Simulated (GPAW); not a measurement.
# TiSi (Amm2) in GPAW: convergence with density grid spacing (A)

Aim: find how far density grid spacing (A) must go before the results for TiSi settle, at LDA. This setting moves, with any that are tied to it; all else stays.

Everything below comes from runs of GPAW 26.7.0. Logs are shortened: lines on timing, memory, paths and dates and some standing lists are left out, and cuts for length are marked. The log counts tension as positive stress, the text compression.

## 1. Starting point

Symmetry: Amm2, No. 38, orthorhombic system. The conventional cell has a = 3.799 Å, b = 3.613 Å, c = 4.279 Å, α = 90.00°, β = 90.00°, γ = 90.00°. Ti (site symmetry mm2) is surrounded by 8 Si at 2.62 to 2.90 Å and 4 Ti at 2.80 Å. Si (site symmetry mm2) is surrounded by 8 Ti at 2.62 to 2.90 Å and 4 Si at 2.80 Å.

The cell comes from a database or a generator and needn't be the stable form of this composition.

## 2. With density grid spacing (A) 0.24

Contents of run.py:

```python
from ase.dft.bandgap import bandgap
from ase.io import read, write
from ase.units import GPa
from gpaw import GPAW, PW

atoms = read('TiSi.xyz')

calc = GPAW(mode=PW(600),
            h=0.24,
            xc='LDA',
            kpts={'size': (5, 7, 7), 'gamma': True},
            occupations={'name': 'fermi-dirac', 'width': 0.05},
            nbands=18,
            convergence={'density': 1e-05, 'energy': 1e-05},
            maxiter=100,
            txt='gpaw.txt')
atoms.calc = calc
energy = atoms.get_potential_energy()
forces = atoms.get_forces()
stress = atoms.get_stress()
calc.write('gs.gpw')
write('result.traj', atoms)
print(f'Energy: {energy:.6f} eV')
print('Forces (eV/A):')
print(forces.round(4))
print('Stress (GPa):', (stress / GPa).round(3))
print('Fermi level:', round(calc.get_fermi_level(), 4), 'eV')
print(f'Gap: {bandgap(calc)[0]:.4f} eV, direct: {bandgap(calc, direct=True)[0]:.4f} eV')
```

Contents of TiSi.xyz:

```xyz
2
Lattice="3.7989490000 0.0000000000 0.0000000000 0.0000000000 1.8066970000 2.1394810000 0.0000000000 -1.8066970000 2.1394810000" Properties=species:S:1:pos:R:3 pbc="T T T"
Ti     0.0000000000      0.0000000000      0.1918515402
Si     1.8994745000      0.0000000000      2.3819441028
```

Potentials or basis: the program's PAW data sets (release 1.2.1) made for this functional, pw.

The run is started by

```bash
$ OMP_NUM_THREADS=1 python run.py
```

gpaw.txt:

```text
__  _  _
 | _ |_)|_||  |
 |__||  | ||/\| - 26.7.0

Input parameters:
  mode=PW(ecut=600.0),
  convergence={'density': 1e-05, 'energy': 1e-05},
  h=0.24,
  kpts=MonkhorstPack(size=(5, 7, 7), gamma=True),
  maxiter=100,
  nbands=18,
  occupations=Occupations(name='fermi-dirac', width=0.05),
  xc=XC(name='LDA')

Diagonalizing LCAO Hamiltonian
Converting LCAO to pw mode

           Si

       Ti

Atoms  # Å, Bohr magnetons
|   | symbol |        x |        y |        z |    initial magnetic moments |
|---|--------|----------|----------|----------|-----------------------------|
| 0 |     Ti | 0.000000 | 0.000000 | 0.191852 | ( 0.0000,  0.0000,  0.0000) |
| 1 |     Si | 1.899474 | 0.000000 | 2.381944 | ( 0.0000,  0.0000,  0.0000) |

Unit cell  # Å
| periodic |        x |         y |        z |  lengths |    angles |
|----------|----------|-----------|----------|----------|-----------|
|      yes | 3.798949 |  0.000000 | 0.000000 | 3.798949 | 80.359223 |
|      yes | 0.000000 |  1.806697 | 2.139481 | 2.800274 | 90.000000 |
|      yes | 0.000000 | -1.806697 | 2.139481 | 2.800274 | 90.000000 |

Number of symmetries: 4
Symmetry operations  # r_c * U_cc + t_c -> r_c
|   | kind |            matrix            |
|---|------|------------------------------|
| 0 |  E   |  1, 0, 0,  0, 1, 0,  0, 0, 1 |
| 1 |  σ   |  1, 0, 0,  0, 0, 1,  0, 1, 0 |
| 2 |  σ   | -1, 0, 0,  0, 1, 0,  0, 0, 1 |
| 3 |  C2  | -1, 0, 0,  0, 0, 1,  0, 1, 0 |

BZ-sampling:
  Number of BZ points: 245
  Number of IBZ points: 48

  Monkhorst-Pack size: [5, 7, 7]
  Monkhorst-Pack shift: [0, 0, 0]

K-points  # in reciprocal-cell coordinates
|     |                                coordinates |     weight |
|-----|--------------------------------------------|------------|
|   0 | (  0.00000000,   0.00000000,   0.00000000) | 0.00408163 |
|   1 | (  0.00000000,   0.14285714,  -0.14285714) | 0.00816327 |
|   2 | (  0.00000000,   0.14285714,   0.00000000) | 0.01632653 |
|   3 | (  0.00000000,   0.14285714,   0.14285714) | 0.00816327 |
|   4 | (  0.00000000,   0.28571429,  -0.28571429) | 0.00816327 |
|   5 | (  0.00000000,   0.28571429,  -0.14285714) | 0.01632653 |
|   6 | (  0.00000000,   0.28571429,   0.00000000) | 0.01632653 |
|   7 | (  0.00000000,   0.28571429,   0.14285714) | 0.01632653 |
|   8 | (  0.00000000,   0.28571429,   0.28571429) | 0.00816327 |
|   9 | (  0.00000000,   0.42857143,  -0.42857143) | 0.00816327 |
| ... |                                            |            |
|  47 | (  0.40000000,   0.42857143,   0.42857143) | 0.01632653 |

Plane wave coefficients: 1005
Cutoff: 600.0 eV

Spin-components: 1 (collinear spins)
Bands:           18
Projectors:      11
Spin-degeneracy: 2
Datatype:        complex128

Parallelization:
  kpt:    1
  domain: 1
  band:   1

Density:
  Valence electrons: 16.0
  Components: 1
  Grid points: [16 12 12]
  Charge: 0.0  # |e|

Potential:
  Grid points: [16 12 12]

species:
  Ti:
    name:    Titanium
    Z:       22.0
    valence: 12
    core:    10
    charge:  0.0  # [|e|]
    compensation charges:
      type: gauss
      rc: 0.38  # [Å]
      lmax: 2
    cutoffs:
      filter: 2.23  # [Å]
      core: 1.02  # [Å]
    projectors
    | kind |    occ | energy [eV] | rcut [Å] |
    |------|--------|-------------|----------|
    |   3s |  2.000 |     -62.257 |    1.270 |
    |   4s |  2.000 |      -4.593 |    1.270 |
    |   3p |  6.000 |     -38.791 |    1.058 |
    |   4p |  0.000 |      -1.536 |    1.058 |
    |   3d |  2.000 |      -4.463 |    1.058 |
    |    d |        |      22.748 |    1.058 |

    Using partial waves for Ti as LCAO basis

  Si:
    name:    Silicon
    Z:       14.0
    valence: 4
    core:    10
    charge:  0.0  # [|e|]
    compensation charges:
      type: gauss
      rc: 0.33  # [Å]
      lmax: 2
    cutoffs:
      filter: 1.86  # [Å]
      core: 2.06  # [Å]
    projectors
    | kind |    occ | energy [eV] | rcut [Å] |
    |------|--------|-------------|----------|
    |   3s |  2.000 |     -10.878 |    1.058 |
    |   3p |  2.000 |      -4.162 |    1.058 |
    |    s |        |      16.334 |    1.058 |
    |    p |        |      23.049 |    1.058 |
    |    d |        |       0.000 |    1.058 |

    Using partial waves for Si as LCAO basis

Reference energy: -31032.662242  # eV

eigensolver:
  PPCG
  Converge bands: occupied
  niter=2

density mixing:
  MSR1-Mixer
  Pratt-step length: 0.05
  Maximum mixing coefficient: 0.75
  Old densities: 10
  SVD Regularization: 0.005
  Good broyden scale: 1.0
  Trust region scale: 1.0
  Backstep threshold: 4.0
  History deletion threshold: 6.0
  Fourier metric: weight=20.0, sigma=0.015

occupation numbers:
  Fermi-Dirac:
    width: 0.0500  # eV

poisson solver:
  ecut: 4800.0  # eV

xc functional:
  name: None

convergence criteria:
- Maximum integral of absolute [dens]ity change: 1e-05 electrons / valence electron
- Maximum [total energy] change in last 3 cyles: 1e-05 eV / valence electron
- Maximum integral of absolute [eigenst]ate change: 4e-08 eV^2 / valence electron
maximum number of iterations: 100

SCF iterations
|iter     | |      energy | eigst |  dens |
|---------|-|-------------|-------|-------|
|iter:   1| |  -14.741803 | +0.24 |       |
|iter:   2| |  -14.712756 | -2.70 | -1.25 |
|iter:   3| |  -14.599562 | -1.96 | -1.29 |
|iter:   4| |  -14.602094 | -2.99 | -1.82 |
|iter:   5| |  -14.601046 | -3.54 | -2.23 |
|iter:   6| |  -14.601045 | -4.29 | -2.44 |
|iter:   7| |  -14.601048c| -6.50 | -3.65 |
|iter:   8| |  -14.601049c| -7.73c| -4.08 |
|iter:   9| |  -14.601049c| -8.11c| -4.95 |
|iter:  10| |  -14.601049c| -8.97c| -5.85c|

Converged in 10 steps
Energy contributions relative to reference atoms: (reference = -31032.662242)

Energy contributions:
  Kinetic:          10.376365
  Coulomb:          -8.251090
  Zero:             -0.033664
  External:          0.000000
  Xc:              -16.688857
  Entropy:          -0.007604
  Spinorbit:         0.000000
  ----------------------------
  Free energy:     -14.604851
  Extrapolated:    -14.601049

dipole moment: (-12.108169, 0.000000, -11.003096)  # |e|*Ang

Fermi level: 9.540
Eigenvalues  # (at kpt = [0.000, 0.000, 0.000])
| band index |      eig [eV] | occ [0-2] |
|------------|---------------|-----------|
|          0 |       -46.553 |     2.000 |
|          1 |       -23.286 |     2.000 |
|          2 |       -22.868 |     2.000 |
|          3 |       -22.777 |     2.000 |
|          4 |        -2.081 |     2.000 |
|          5 |         7.181 |     2.000 |
[... 8 lines left out ...]
|         14 |        18.098 |     0.000 |
|         15 |        21.902 |     0.000 |
|        ... |               |           |
|         17 |        26.652 |     0.000 |

No gap
No difference between direct/indirect transitions

Forces  # eV/Ang
|       x |       y |        z |
|---------|---------|----------|
| 0.00000 | 0.00000 |  0.03400 |  # Ti   0
| 0.00000 | 0.00000 | -0.03887 |  # Si   1

Stress tensor  # eV/Ang^3
|        x |        y |        z |
|----------|----------|----------|
| 0.047197 | 0.000000 | 0.000000 |
| 0.000000 | 0.040243 | 0.000000 |
| 0.000000 | 0.000000 | 0.066221 |

# Writing to gs.gpw (mode='')
```

stdout:

```text
Energy: -14.601049 eV
Forces (eV/A):
[[ 0.      0.      0.034 ]
 [ 0.      0.     -0.0389]]
Stress (GPa): [ 7.562  6.448 10.61   0.     0.     0.   ]
Fermi level: 9.5403 eV
Gap: 0.0000 eV, direct: 0.0000 eV
```

Wall time 7.5 s (1 thread of Arm Neoverse V2, shared host); peak memory 0.15 GiB.

Results:

```yaml
Free_energy: -14.6049 eV
Pressure: -8.2 GPa
Largest_force: 0.039 eV/Å
Band_gap_on_the_k_mesh: none (metal or under the smearing width)
```

## 3. With density grid spacing (A) 0.2

run.py, as its differences from that of step 2:

```diff
@@ -8,3 +8,3 @@
 calc = GPAW(mode=PW(600),
-            h=0.24,
+            h=0.2,
             xc='LDA',
```

TiSi.xyz is that of step 2.

Potentials or basis: the program's PAW data sets (release 1.2.1) made for this functional, pw.

The run is started by

```bash
$ OMP_NUM_THREADS=1 python run.py
```

Wall time 9.3 s (1 thread of Arm Neoverse V2, shared host); peak memory 0.15 GiB.

Results:

```yaml
Free_energy: -14.6082 eV
Pressure: -8.0 GPa
Largest_force: 0.038 eV/Å
Band_gap_on_the_k_mesh: none (metal or under the smearing width)
```

## 4. With density grid spacing (A) 0.17

run.py, as its differences from that of step 3:

```diff
@@ -8,3 +8,3 @@
 calc = GPAW(mode=PW(600),
-            h=0.2,
+            h=0.17,
             xc='LDA',
```

TiSi.xyz is that of step 3.

The run is started by

```bash
$ OMP_NUM_THREADS=1 python run.py
```

Run time: 16 s. Hardware: 1 thread of Arm Neoverse V2, shared host; peak memory 0.15 GiB.

What came out:

```
Free energy            : -14.6082 eV
Pressure               : -8.0 GPa
Largest force          : 0.038 eV/Å
Band gap on the k mesh : none (metal or under the smearing width)
```

## 5. With density grid spacing (A) 0.15

run.py, as its differences from that of step 4:

```diff
@@ -8,3 +8,3 @@
 calc = GPAW(mode=PW(600),
-            h=0.17,
+            h=0.15,
             xc='LDA',
```

TiSi.xyz is that of step 4.

The run is started by

```bash
$ OMP_NUM_THREADS=1 python run.py
```

It took 14 s on 1 thread of Arm Neoverse V2, shared host; peak memory 0.16 GiB.

It converged, with:

```yaml
Free_energy: -14.6082 eV
Pressure: -8.0 GPa
Largest_force: 0.038 eV/Å
Band_gap_on_the_k_mesh: none (metal or under the smearing width)
```

## 6. With density grid spacing (A) 0.13

run.py, as its differences from that of step 5:

```diff
@@ -8,3 +8,3 @@
 calc = GPAW(mode=PW(600),
-            h=0.15,
+            h=0.13,
             xc='LDA',
```

TiSi.xyz is that of step 5.

Potentials or basis: the program's PAW data sets (release 1.2.1) made for this functional, pw.

The run is started by

```bash
$ OMP_NUM_THREADS=1 python run.py
```

Wall time 23 s (1 thread of Arm Neoverse V2, shared host); peak memory 0.17 GiB.

Results (log left out):

| Property | Result |
| --- | --- |
| Free energy | -14.6082 eV |
| Pressure | -8.0 GPa |
| Largest force | 0.038 eV/Å |
| Band gap on the k mesh | none (metal or under the smearing width) |

## 7. With density grid spacing (A) 0.11

run.py, as its differences from that of step 6:

```diff
@@ -8,3 +8,3 @@
 calc = GPAW(mode=PW(600),
-            h=0.13,
+            h=0.11,
             xc='LDA',
```

TiSi.xyz is that of step 6.

The run is started by

```bash
$ OMP_NUM_THREADS=1 python run.py
```

It took 34 s on 1 thread of Arm Neoverse V2, shared host; peak memory 0.19 GiB.

It converged, with:

- Free energy: -14.6082 eV
- Pressure: -8.0 GPa
- Largest force: 0.038 eV/Å
- Band gap on the k mesh: none (metal or under the smearing width)

## 8. With density grid spacing (A) 0.09

run.py, as its differences from that of step 7:

```diff
@@ -8,3 +8,3 @@
 calc = GPAW(mode=PW(600),
-            h=0.11,
+            h=0.09,
             xc='LDA',
```

TiSi.xyz is that of step 7.

The run is started by

```bash
$ OMP_NUM_THREADS=1 python run.py
```

Run time: 52 s. Hardware: 1 thread of Arm Neoverse V2, shared host; peak memory 0.24 GiB.

It converged, with:

- Free energy: -14.6082 eV
- Pressure: -8.0 GPa
- Largest force: 0.038 eV/Å
- Band gap on the k mesh: none (metal or under the smearing width)

## 9. Result

```tsv
density grid spacing (A)	energy less the tightest run, at zero smearing (meV/atom)	pressure (GPa)	SCF cycles	CPU time (s)	peak memory (GiB)
0.24	1.66	-8.21	10	7.5	0.15
0.2	0.00	-7.98	10	9.3	0.15
0.17	0.00	-7.98	10	16	0.15
0.15	0.00	-7.98	10	14	0.16
0.13	0.00	-7.98	10	23	0.17
0.11	0.00	-7.98	10	34	0.19
0.09	0.00	-7.98	10	52	0.24
```

Against the tightest run, the energy stays within 1 meV/atom from 0.2 on; the pressure stays within 0.1 GPa from 0.2 on. The tightest run that finished is the yardstick and may itself not be fully converged.
